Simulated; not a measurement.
# TiPt: a response run at many settings, part 3 of 4

The task, for TiPt: relax the cell, tighten the relaxation for response calculations and vary one setting at a time.

DFT LDA, scalar-relativistic, plane waves, PAW. Earlier steps stand in the parts before.

## (6) Relaxing to 0.001 eV/Å, with the smearing for a metal

Response runs need a geometry at rest under their own mesh and occupations; hence this stricter relaxation.

Contents of input.yaml:

```yaml
crystal:
  lattice:
    - [3.1142198185, 0.0, 0.0]
    - [0.0, 3.1142198185, 0.0]
    - [0.0, 0.0, 3.1142198185]
  atoms:
    - { symbol: Ti, position: [0.5, 0.5, 0.5] }
    - { symbol: Pt, position: [0.0, 0.0, 0.0] }
basis:
  ecutwfc: 420
kpoints:
  mp_grid: { grid: [14, 14, 14] }
hamiltonian:
  xc: lda
scf:
  occupations: { method: fermi_dirac, width: 0.15 }
output:
  forces: true
  stress: true
  eigenvalues: true
relax:
  adjacent_minimum: "off"
  f_tol: 0.001
  max_steps: 60
  cell: { stress_tol: 0.01 }
```

Started as:

```console
$ dft run input.yaml --threads 1 --pin off --max-ram 2560MiB --backend cpu --events-out ev --progress --plain --runs-dir out
```

Log:

```text
Warning: RAYON_NUM_THREADS=1 ignored (pool sized by the plan → 1); use --threads N
band count auto-derived: 20 (N_el = 30.0; filled up to band 15; 19 by the electrons, moments and atoms)
Engine: dft, aarch64-unknown-linux-gnu
Pseudopotentials: kind: paw
Pseudopotential: Ti, paw, valence charge 12, recommended cutoff 420 eV (normal), Ti.paw
Pseudopotential: Pt, paw, valence charge 18, recommended cutoff 420 eV (normal), Pt.paw
Functional definition: SPW92
  exchange = slater_x
  correlation = pw_c
Crystal: 2 atoms, lattice volume = 30.203 Å³
Basis set: ecut = 420 eV, 619 PW (Γ)
Bands: 20, of which v1, the nominal top of the filled ones, is band 15 counted from 1 (14 counted from 0)
Symmetry: 48 space group operations
Space group: Pm-3m (ITA 221), of the structure as read, at distance tolerance 3.1e-5 Å
k-points: 120 of 2744
Non-local potential: Ti, projectors of the file, l = 0: 3, l = 1: 2, l = 2: 3, l = 3: 1
Non-local potential: Pt, projectors of the file, l = 0: 3, l = 1: 2, l = 2: 2, l = 3: 1
PAW form: soft (Blöchl's): semilocal exchange-correlation on the pseudo side does not see the compensation charge
PAW frozen core: Ti, regenerated for the run's functional, and the local potential with it (the file was generated under x = pbe(κ = 0.804, μ = 0.2195149727645171), c = pbe(β = 0.06672455060314922))
PAW frozen core: Pt, regenerated for the run's functional, and the local potential with it (the file was generated under x = pbe(κ = 0.804, μ = 0.2195149727645171), c = pbe(β = 0.06672455060314922))
PAW one-centre angular grid: Ti, 590 points (default); XC on 64 Gauss nodes
PAW one-centre angular grid: Pt, 590 points (default); XC on 64 Gauss nodes
Initial density: superposition of atomic densities (neutral atoms: chi_scale 0, normalization atom), corrected by the library's trained network
Initial wavefunctions: pseudopotential atomic-orbital guess
Functional: x = slater, c = lda
SCF iter   1: F=—  HF=-14696.988140 eV  |F-HF|=—  |Δ(HF+E_count)|=         —  Δρ=7.64e-3  dr2=1.22e-2  ethr=1.77e-3  ⟨swp⟩=4.3  Hψ=9232  notcnv=0
preconditioner: auto → none  [metal: Δε(μ)=0.023 eV  Ē_g=5.925 eV  σ=0.150 eV  W_gap=0.04  n_scr=6 (ndim 8)  ℏωp=25.3 eV  f_vac=0.000  D(μ)=2.71/eV (n_scr^D=26)  sad-step TF]
SCF iter   2: F=—  HF=-14696.986905 eV  |F-HF|=—  |Δ(HF+E_count)|=   1.23e-3  Δρ=4.10e-3  dr2=4.24e-3  ethr=4.07e-5  ⟨swp⟩=1.7  Hψ=3638  notcnv=0
SCF iter   3: F=—  HF=-14696.986096 eV  |F-HF|=—  |Δ(HF+E_count)|=   8.09e-4  Δρ=5.14e-4  dr2=1.39e-4  ethr=1.41e-5  ⟨swp⟩=2.3  Hψ=3283  notcnv=0
SCF iter   4: F=—  HF=-14696.986083 eV  |F-HF|=—  |Δ(HF+E_count)|=   1.34e-5  Δρ=7.96e-5  dr2=1.70e-6  ethr=4.62e-7  ⟨swp⟩=1.4  Hψ=2534  notcnv=0
SCF iter   5: F=—  HF=-14696.986081 eV  |F-HF|=—  |Δ(HF+E_count)|=   1.98e-6  Δρ=1.37e-5  dr2=6.31e-8  ethr=5.66e-9  ⟨swp⟩=2.0  Hψ=4192  notcnv=0
SCF iter   6: F=-14696.986081 eV  HF=-14696.986081 eV  |F-HF|=6.73e-11  |Δ(HF+E_count)|=   1.11e-8  Δρ=1.18e-6  dr2=1.56e-10  ethr=2.10e-10  ⟨swp⟩=2.0  Hψ=7737  notcnv=0
SCF 1 converged in 6 iterations: F = -14696.986081 eV  dr2 = 1.56e-10
relax step   1: F+E_penalty+E_count = -14696.98608094 eV  Δ(F+E_penalty+E_count) = +0.000e0 eV  max|allowed force component| = 3.806e-29 eV/Å  Δτ_max = 0.0000 Å  P = +0.505 GPa  Ω = 30.203 Å³  (6 SCF iters, dr2 threshold 1.00e-7 eV, accepted)
Crystal: 2 atoms, lattice volume = 30.356 Å³
Initial density: handed on by an earlier stage of this run
Initial wavefunctions: those handed on with the density
iter 1 solved again at ethr=4.54e-6 eV; its pass at ethr=3.10e-3 eV (dr2=1.36e-3 eV) is discarded
SCF iter   1: F=—  HF=-14696.986175 eV  |F-HF|=—  |Δ(HF+E_count)|=         —  Δρ=1.59e-3  dr2=1.40e-3  ethr=4.54e-6  ⟨swp⟩=1.0  Hψ=9858  notcnv=0
preconditioner: auto → none  [metal: Δε(μ)=0.011 eV  Ē_g=5.912 eV  σ=0.150 eV  W_gap=0.02  n_scr=6 (ndim 8)  ℏωp=25.2 eV  f_vac=0.000  D(μ)=2.71/eV (n_scr^D=26)]
SCF iter   2: F=—  HF=-14696.986025 eV  |F-HF|=—  |Δ(HF+E_count)|=   1.51e-4  Δρ=6.47e-4  dr2=2.19e-4  ethr=4.54e-6  ⟨swp⟩=1.0  Hψ=2400  notcnv=0
SCF iter   3: F=—  HF=-14696.985995 eV  |F-HF|=—  |Δ(HF+E_count)|=   2.94e-5  Δρ=1.08e-4  dr2=6.38e-6  ethr=7.29e-7  ⟨swp⟩=1.6  Hψ=2493  notcnv=0
SCF iter   4: F=—  HF=-14696.985991 eV  |F-HF|=—  |Δ(HF+E_count)|=   4.04e-6  Δρ=1.63e-5  dr2=4.66e-8  ethr=2.13e-8  ⟨swp⟩=1.9  Hψ=2965  notcnv=0
iter 5 did not close the SCF: its close was put off for the readings that it lacked (scf_convergence_deferred on its scf_iter line)
SCF iter   5: F=-14696.985991 eV  HF=-14696.985991 eV  |F-HF|=1.69e-9  |Δ(HF+E_count)|=   6.11e-9  Δρ=2.14e-6  dr2=1.87e-9  ethr=1.55e-10  ⟨swp⟩=2.4  Hψ=3822  notcnv=0
SCF iter   6: F=-14696.985991 eV  HF=-14696.985991 eV  |F-HF|=2.91e-11  |Δ(HF+E_count)|=  1.84e-10  Δρ=3.70e-7  dr2=4.31e-11  ethr=6.25e-12  ⟨swp⟩=1.0  Hψ=6176  notcnv=0
SCF 2 converged in 6 iterations: F = -14696.985991 eV  dr2 = 4.31e-11
relax step   2: F+E_penalty+E_count = -14696.98599126 eV  Δ(F+E_penalty+E_count) = +8.969e-5 eV  max|allowed force component| = 8.579e-30 eV/Å  Δτ_max = 0.0000 Å  P = -0.579 GPa  Ω = 30.356 Å³  energy of the carried Pulay correction = -5.173e-5 eV  (6 SCF iters, dr2 threshold 2.00e-7 eV, rejected (line search))
Crystal: 2 atoms, lattice volume = 30.274 Å³
iter 1 solved again at ethr=1.32e-6 eV; its pass at ethr=3.10e-3 eV (dr2=3.95e-4 eV) is discarded
SCF iter   1: F=—  HF=-14696.986222 eV  |F-HF|=—  |Δ(HF+E_count)|=         —  Δρ=8.53e-4  dr2=4.01e-4  ethr=1.32e-6  ⟨swp⟩=1.0  Hψ=9615  notcnv=0
preconditioner: auto → none  [metal: Δε(μ)=0.001 eV  Ē_g=5.907 eV  σ=0.150 eV  W_gap=0.00  n_scr=6 (ndim 8)  ℏωp=25.3 eV  f_vac=0.000  D(μ)=2.73/eV (n_scr^D=32)]
SCF iter   2: F=—  HF=-14696.986183 eV  |F-HF|=—  |Δ(HF+E_count)|=   3.92e-5  Δρ=3.49e-4  dr2=6.34e-5  ethr=1.32e-6  ⟨swp⟩=1.0  Hψ=2400  notcnv=0
SCF iter   3: F=—  HF=-14696.986173 eV  |F-HF|=—  |Δ(HF+E_count)|=   9.65e-6  Δρ=6.03e-5  dr2=1.98e-6  ethr=2.11e-7  ⟨swp⟩=1.6  Hψ=2497  notcnv=0
SCF iter   4: F=—  HF=-14696.986168 eV  |F-HF|=—  |Δ(HF+E_count)|=   4.87e-6  Δρ=8.67e-6  dr2=1.25e-8  ethr=6.59e-9  ⟨swp⟩=1.9  Hψ=2962  notcnv=0
SCF iter   5: F=—  HF=-14696.986168 eV  |F-HF|=—  |Δ(HF+E_count)|=   1.56e-9  Δρ=1.02e-6  dr2=3.83e-10  ethr=4.15e-11  ⟨swp⟩=2.4  Hψ=3826  notcnv=0
SCF iter   6: F=—  HF=-14696.986168 eV  |F-HF|=—  |Δ(HF+E_count)|=  4.37e-11  Δρ=1.87e-7  dr2=1.07e-11  ethr=1.28e-12  ⟨swp⟩=2.1  Hψ=3458  notcnv=0
SCF iter   7: F=-14696.986168 eV  HF=-14696.986168 eV  |F-HF|=1.82e-12  |Δ(HF+E_count)|=  1.82e-12  Δρ=3.19e-8  dr2=3.04e-13  ethr=1.00e-12  ⟨swp⟩=4.1  Hψ=8515  notcnv=0
SCF 3 converged in 7 iterations: F = -14696.986168 eV  dr2 = 3.04e-13
relax step   3: F+E_penalty+E_count = -14696.98616831 eV  Δ(F+E_penalty+E_count) = -8.737e-5 eV  max|allowed force component| = 2.860e-30 eV/Å  Δτ_max = 0.0000 Å  P = -0.002 GPa  Ω = 30.274 Å³  energy of the carried Pulay correction = -2.406e-5 eV  (7 SCF iters, accepted)
Initial wavefunctions: pseudopotential atomic-orbital guess (no wavefunctions were taken with the density)
iter 1 solved again at ethr=8.33e-9 eV; its pass at ethr=3.10e-3 eV (dr2=2.50e-6 eV) is discarded
SCF iter   1: F=—  HF=-14696.986192 eV  |F-HF|=—  |Δ(HF+E_count)|=         —  Δρ=4.00e-6  dr2=7.23e-10  ethr=8.33e-9  ⟨swp⟩=3.4  Hψ=16704  notcnv=0
preconditioner: auto → none  [metal: Δε(μ)=0.003 eV  Ē_g=5.917 eV  σ=0.150 eV  W_gap=0.01  n_scr=6 (ndim 8)  ℏωp=25.3 eV  f_vac=0.000  D(μ)=2.72/eV (n_scr^D=32)]
SCF iter   2: F=—  HF=-14696.986192 eV  |F-HF|=—  |Δ(HF+E_count)|=   1.11e-7  Δρ=1.92e-6  dr2=1.65e-10  ethr=2.41e-12  ⟨swp⟩=2.0  Hψ=4294  notcnv=0
SCF iter   3: F=—  HF=-14696.986192 eV  |F-HF|=—  |Δ(HF+E_count)|=  1.02e-10  Δρ=1.56e-7  dr2=5.70e-12  ethr=5.51e-13 (applied; sched 1.00e-12)  ⟨swp⟩=3.0  Hψ=4221  notcnv=0
iter 4 did not close the SCF: its close was put off for the readings that it lacked (scf_convergence_deferred on its scf_iter line)
SCF iter   4: F=-14696.986192 eV  HF=-14696.986192 eV  |F-HF|=7.28e-12  |Δ(HF+E_count)|=  3.64e-12  Δρ=3.91e-8  dr2=2.57e-13  ethr=1.90e-14 (applied; sched 1.00e-12)  ⟨swp⟩=2.4  Hψ=3748  notcnv=0
iter 5 did not close the SCF: its close was put off for the readings that it lacked (scf_convergence_deferred on its scf_iter line)
SCF iter   5: F=-14696.986192 eV  HF=-14696.986192 eV  |F-HF|=3.64e-12  |Δ(HF+E_count)|=  1.82e-12  Δρ=1.44e-8  dr2=6.41e-14  ethr=2.67e-15 (applied; sched 1.00e-12)  ⟨swp⟩=2.2  Hψ=3425  notcnv=0
iter 6 did not close the SCF: its close was put off for the readings that it lacked (scf_convergence_deferred on its scf_iter line)
SCF iter   6: F=-14696.986192 eV  HF=-14696.986192 eV  |F-HF|=7.28e-12  |Δ(HF+E_count)|=  5.46e-12  Δρ=5.58e-9  dr2=9.35e-15  ethr=2.67e-15 (applied; sched 1.00e-12)  ⟨swp⟩=1.0  Hψ=2400  notcnv=0
iter 7 did not close the SCF: its close was put off for the readings that it lacked (scf_convergence_deferred on its scf_iter line)
SCF iter   7: F=-14696.986192 eV  HF=-14696.986192 eV  |F-HF|=3.64e-12  |Δ(HF+E_count)|=  7.28e-12  Δρ=1.11e-9  dr2=3.53e-16  ethr=2.67e-15 (applied; sched 1.00e-12)  ⟨swp⟩=1.0  Hψ=2400  notcnv=0
SCF iter   8: F=-14696.986192 eV  HF=-14696.986192 eV  |F-HF|=3.64e-12  |Δ(HF+E_count)|=    0.00e0  Δρ=1.05e-10  dr2=1.34e-18  ethr=1.00e-12  ⟨swp⟩=1.2  Hψ=5302  notcnv=0
SCF 4 converged in 8 iterations: F = -14696.986192 eV  dr2 = 1.34e-18
relax step   4: F+E_penalty+E_count = -14696.98619234 eV  Δ(F+E_penalty+E_count) = -2.403e-5 eV  max|allowed force component| = 6.245e-31 eV/Å  Δτ_max = 0.0000 Å  P = -0.002 GPa  Ω = 30.274 Å³  stress off target by 1.84e-3 GPa  SCF on the basis re-selected at this cell (its energy is not comparable with the rows above)  (8 SCF iters)
basis re-selected at this cell: Δ(F+E_penalty+E_count) = -2.403e-5 eV, ΔP = +0.001 GPa vs the last step (what re-selecting the basis moved, of the pressure what is left beyond the Pulay correction that the steps carried, after the strain that the cell walked since its last selection, with what the two solves' SCF thresholds leave and, on support functions, any second-order correction that the steps lacked; it is no measure of the basis error at this ecutwfc). This SCF's stress stands 1.84e-3 GPa from its target on what of the cell is left free (relax.cell.stress_tol is 1.00e-2 GPa) and its largest allowed force component is 6.25e-31 eV/Å (relax.f_tol is 1.00e-3 eV/Å): within both
SCF converged after 8 iterations
Free energy (F): -14696.986192 eV
Harris-Foulkes:  -14696.986192 eV  (|F-HF|=3.64e-12)
Internal energy: -14696.783862 eV  (E = F + TS)
E sigma→0 (E₀):  -14696.885027 eV
Entropy (-TS):   -0.202330 eV (-101.165 meV/atom)
Fermi energy:    19.677939 eV
--- Per-component energies (eV) ---
  E_band       = -295.210047
  E_kinetic    = 913.967248
  E_local      = -2318.229691  (includes V_loc(G=0)·N_el)
  E_nonlocal   = 217.197391
  E_hartree    = 893.169392
  E_xc         = -359.259394
  E_vxc        = -427.237867  (∫ρ·V_xc dr)
  E_paw        = -10176.631377  (= ΣΔE_a)
  E_vpaw       = -467.246183  (= ΣTr[D̂ρ^β])
  E_aug_tail   = 0.000272  (compensation charges beyond the density's cutoff)
  E_ewald      = -3867.787523
  E_core_change = 0.789820  (= ΣΔE_core)
  E_smearing   = -0.202330  (= −TS)
  E_closure    = 0.000000  (closes the sum)
  Σ components = -14696.986192   (vs F -14696.986192, Δ=0.00e0)
--- Forces (eV/Å), atoms counted from 1 ---
  atom   1  Ti     0.00000000     0.00000000     0.00000000
  atom   2  Pt     0.00000000     0.00000000    -0.00000000
  max |Σ_I F_I| component: 2.96e-30 eV/Å
--- Stress (GPa, compression-positive) ---
       -0.001838       0.000000       0.000000
        0.000000      -0.001838       0.000000
        0.000000       0.000000      -0.001838
  P = ⅓ Tr σ = -0.0018 GPa (-0.018 kbar)
--- Band table (eV; the first three rows and the last of 120) ---
  k-point 0: bands = ["-79.4439", "-37.1876", "-33.5409", "-33.5409", "-33.5409", "-13.6544", "-13.6544", "-13.6544", "10.6063", "13.5662", "13.5662", "16.4724", "16.4724", "16.4724", "20.3767", "20.3767", "22.1480", "22.1480", "22.1480", "27.4830"]
  k-point 1: bands = ["-79.4438", "-37.1871", "-33.5436", "-33.5406", "-33.5406", "-13.6655", "-13.6540", "-13.6540", "10.7102", "13.6072", "13.6371", "16.4497", "16.4497", "16.4982", "20.2948", "20.4044", "21.9638", "21.9638", "22.1028", "27.0321"]
  k-point 2: bands = ["-79.4435", "-37.1858", "-33.5510", "-33.5397", "-33.5397", "-13.6965", "-13.6531", "-13.6531", "11.0130", "13.7270", "13.8426", "16.3873", "16.3873", "16.5724", "20.0616", "20.4721", "21.5213", "21.5213", "21.9745", "25.9562"]
  k-point 119: bands = ["-79.4383", "-37.1302", "-33.5954", "-33.5954", "-33.5954", "-13.8256", "-13.8256", "-13.8256", "14.6371", "14.6371", "14.6371", "17.5431", "17.5431", "17.5431", "18.2010", "18.2010", "22.1024", "22.1024", "23.8653", "28.3882"]
--- Relaxed structure (3 steps of the walk, 2 accepted, 1 SCFs on fresh bases) ---
  F+E_penalty+E_count = -14696.98619234 eV   max|allowed force component| = 6.245e-31 eV/Å   (the final SCF, on the basis selected at the relaxed cell)
  cell:  # Å, volume = 30.2741 Å³
    - [3.1166661487139407, 4.012354050806741e-35, 3.209883240645393e-35]
    - [4.012354050806741e-35, 3.1166661487139407, 0.0]
    - [3.209883240645393e-35, 0.0, 3.1166661487139407]
  atoms:
    - { symbol: Ti, position: [0.5, 0.5, 0.5] }
    - { symbol: Pt, position: [-4.804343094083389e-47, 1.171790998556924e-48, -3.515372995670772e-48] }
```

Run time: 28 s. Hardware: 1 thread of Arm Neoverse N1, shared host; peak memory 0.43 GiB.

Relaxation path:

| step | energy from step 1 (eV/cell) | largest force component (eV/Å) | pressure (GPa) | volume (Å³) |
| --- | --- | --- | --- | --- |
| 1 | 0.0000 | 0.0000 | 0.50 | 30.20 |
| 2 | 0.0001 | 0.0000 | -0.58 | 30.36 |
| 3 | -0.0001 | 0.0000 | 0.00 | 30.27 |
| 4 | -0.0001 | 0.0000 | 0.00 | 30.27 |

Step 1 is the start. Step 4 repeats the geometry before it on a plane-wave basis chosen anew for that cell, so its energy need not be comparable with the rows above. Step 2 was tried and not accepted.

|  | before | after | change |
| --- | --- | --- | --- |
| a (Å) | 3.114 | 3.117 | +0.1 % |
| b (Å) | 3.114 | 3.117 | +0.1 % |
| c (Å) | 3.114 | 3.117 | +0.1 % |
| volume (Å³/atom) | 15.10 | 15.14 | +0.2 % |
| shortest distance (Å) | 2.697 | 2.699 | +0.1 % |
| space group (0.01 Å) | Pm-3m | Pm-3m | same |

The run keeps the 48 symmetry operations of the start, so it could not have lowered the symmetry.

## (7) The reference run: elastic constants

Contents of input.yaml:

```yaml
crystal:
  lattice:
    - [3.1166661487, 0.0, 0.0]
    - [0.0, 3.1166661487, 0.0]
    - [0.0, 0.0, 3.1166661487]
  atoms:
    - { symbol: Ti, position: [0.5, 0.5, 0.5] }
    - { symbol: Pt, position: [0.0, 0.0, 0.0] }
basis:
  ecutwfc: 420
kpoints:
  mp_grid: { grid: [14, 14, 14] }
hamiltonian:
  xc: lda
scf:
  occupations: { method: fermi_dirac, width: 0.15 }
output:
  forces: true
  stress: true
  eigenvalues: true
elastic:
  mode: relaxed_ion
  stencil: two_point
```

Started as:

```console
$ dft run input.yaml --threads 1 --pin off --max-ram 2560MiB --backend cpu --events-out ev --progress --plain --runs-dir out
```

Log, cut to the lines that bear on the results:

```text
Warning: RAYON_NUM_THREADS=1 ignored (pool sized by the plan → 1); use --threads N
band count auto-derived: 21 (N_el = 30.0; filled up to band 15; 19 by the electrons, moments and atoms)
[...]
Pseudopotentials: kind: paw
Pseudopotential: Ti, paw, valence charge 12, recommended cutoff 420 eV (normal), Ti.paw
Pseudopotential: Pt, paw, valence charge 18, recommended cutoff 420 eV (normal), Pt.paw
Functional definition: SPW92
[...]
     2.000e-3       0.3457      -14696.9861245       6   89374    624   relax 0 steps, max|allowed force component| 5.72e-30 eV/Å
  strain η (Voigt 23):  stress-route row diagonal C_44 = 61.03 GPa, energy-path curvature d²(F+E_count+ΔE)/dδ²/Ω₀ = 61.09 GPa
         δ    σ_23 (GPa)             F (eV)   n_scf  n_hpsi   n_pw
    -2.000e-3      -0.1221      -14696.9861691       6  131875    624   relax 0 steps, max|allowed force component| 7.89e-31 eV/Å
     2.000e-3       0.1221      -14696.9861691       5  113127    624   relax 0 steps, max|allowed force component| 1.26e-29 eV/Å
```

Run time: 84 s. Hardware: 1 thread of Arm Neoverse N1, shared host; peak memory 0.6 GiB.

## (8) Changed: occupations cold, width 0.3 eV

Edit input.yaml of step 7 so:

```diff
@@ -15,3 +15,3 @@
 scf:
-  occupations: { method: fermi_dirac, width: 0.15 }
+  occupations: { method: cold, width: 0.3 }
 output:
```

Started as:

```console
$ dft run input.yaml --threads 1 --pin off --max-ram 2560MiB --backend cpu --events-out ev --progress --plain --runs-dir out
```

Log, cut to the lines that bear on the results:

```text
Warning: RAYON_NUM_THREADS=1 ignored (pool sized by the plan → 1); use --threads N
[...]
Pseudopotentials: kind: paw
Pseudopotential: Ti, paw, valence charge 12, recommended cutoff 420 eV (normal), Ti.paw
Pseudopotential: Pt, paw, valence charge 18, recommended cutoff 420 eV (normal), Pt.paw
Functional definition: SPW92
[...]
Crystal: 2 atoms, lattice volume = 30.274 Å³
Basis set: ecut = 420 eV, 619 PW (Γ)
[...]
     2.000e-3       0.7880      -14696.8916714       5   67147    624   relax 0 steps, max|allowed force component| 1.18e-29 eV/Å
  strain η (Voigt 23):  stress-route row diagonal C_44 = 56.80 GPa, energy-path curvature d²(F+E_count+ΔE)/dδ²/Ω₀ = 56.66 GPa
         δ    σ_23 (GPa)             F (eV)   n_scf  n_hpsi   n_pw
    -2.000e-3      -0.1136      -14696.8918770       6  124992    624   relax 0 steps, max|allowed force component| 1.34e-29 eV/Å
     2.000e-3       0.1136      -14696.8918770       5  110865    624   relax 0 steps, max|allowed force component| 5.92e-30 eV/Å
```

Wall time 78 s (1 thread of Arm Neoverse N1, shared host); peak memory 0.58 GiB.

## (9) The same with k mesh 1×1×1

Edit input.yaml of step 8 so:

```diff
@@ -11,3 +11,3 @@
 kpoints:
-  mp_grid: { grid: [14, 14, 14] }
+  mp_grid: { grid: [1, 1, 1] }
 hamiltonian:
@@ -15,3 +15,4 @@
 scf:
-  occupations: { method: cold, width: 0.3 }
+  occupations: { method: fermi_dirac, width: 0.15 }
+  max_iter: 70
 output:
```

Started as:

```console
$ dft run input.yaml --threads 1 --pin off --max-ram 2560MiB --backend cpu --events-out ev --progress --plain --runs-dir out
```

Log, cut to the lines that bear on the results:

```text
Warning: RAYON_NUM_THREADS=1 ignored (pool sized by the plan → 1); use --threads N
band count auto-derived: 21 (N_el = 30.0; filled up to band 15; 19 by the electrons, moments and atoms)
[...]
Pseudopotentials: kind: paw
Pseudopotential: Ti, paw, valence charge 12, recommended cutoff 420 eV (normal), Ti.paw
Pseudopotential: Pt, paw, valence charge 18, recommended cutoff 420 eV (normal), Pt.paw
Functional definition: SPW92
[...]
     2.000e-3      29.0628      -14702.8774407       6     280    619   relax 0 steps, max|allowed force component| 6.51e-30 eV/Å
  strain η (Voigt 23):  stress-route row diagonal C_44 = -47.60 GPa, energy-path curvature d²(F+E_count+ΔE)/dδ²/Ω₀ = -61.73 GPa
         δ    σ_23 (GPa)             F (eV)   n_scf  n_hpsi   n_pw
    -2.000e-3       0.0952      -14702.8884272       7     316    619   relax 0 steps, max|allowed force component| 1.58e-30 eV/Å
     2.000e-3      -0.0952      -14702.8884272       5     272    619   relax 0 steps, max|allowed force component| 7.89e-31 eV/Å
```

Run time: 2.5 s. Hardware: 1 thread of Arm Neoverse N1, shared host; peak memory 0.34 GiB.

## (10) Changed: cutoff 600 eV

Edit input.yaml of step 9 so:

```diff
@@ -9,5 +9,5 @@
 basis:
-  ecutwfc: 420
+  ecutwfc: 600
 kpoints:
-  mp_grid: { grid: [1, 1, 1] }
+  mp_grid: { grid: [14, 14, 14] }
 hamiltonian:
@@ -16,3 +16,2 @@
   occupations: { method: fermi_dirac, width: 0.15 }
-  max_iter: 70
 output:
```

Started as:

```console
$ dft run input.yaml --threads 1 --pin off --max-ram 2560MiB --backend cpu --events-out ev --progress --plain --runs-dir out
```

Log, cut to the lines that bear on the results:

```text
Warning: RAYON_NUM_THREADS=1 ignored (pool sized by the plan → 1); use --threads N
band count auto-derived: 21 (N_el = 30.0; filled up to band 15; 19 by the electrons, moments and atoms)
[...]
Pseudopotentials: kind: paw
Pseudopotential: Ti, paw, valence charge 12, recommended cutoff 420 eV (normal), Ti.paw
Pseudopotential: Pt, paw, valence charge 18, recommended cutoff 420 eV (normal), Pt.paw
Functional definition: SPW92
[...]
     2.000e-3       0.3665      -14696.9883518       5   72553   1064   relax 0 steps, max|allowed force component| 1.01e-29 eV/Å
  strain η (Voigt 23):  stress-route row diagonal C_44 = 61.02 GPa, energy-path curvature d²(F+E_count+ΔE)/dδ²/Ω₀ = 61.09 GPa
         δ    σ_23 (GPa)             F (eV)   n_scf  n_hpsi   n_pw
    -2.000e-3      -0.1220      -14696.9884024       6  136242   1024   relax 0 steps, max|allowed force component| 1.26e-29 eV/Å
     2.000e-3       0.1220      -14696.9884024       4  106268   1024   relax 0 steps, max|allowed force component| 1.26e-29 eV/Å
```

Wall time 2.3 min (1 thread of Arm Neoverse N1, shared host); peak memory 0.73 GiB.

## (11) Trial: mixing β = 1.5

Edit input.yaml of step 10 so:

```diff
@@ -9,3 +9,3 @@
 basis:
-  ecutwfc: 600
+  ecutwfc: 420
 kpoints:
@@ -16,2 +16,4 @@
   occupations: { method: fermi_dirac, width: 0.15 }
+  max_iter: 80
+  mixing: { beta: 1.5 }
 output:
```

Started as:

```console
$ dft run input.yaml --threads 1 --pin off --max-ram 2560MiB --backend cpu --events-out ev --progress --plain --runs-dir out
```

Log:

```text
Error: invalid value for `scf.mixing.beta`: must be finite and in (0, 1]; got 1.5
```

Run time: 0.03 s. Hardware: 1 thread of Arm Neoverse N1, shared host; peak memory 0.039 GiB.

The program refused the input.

(Continued in part 4 of 4.)
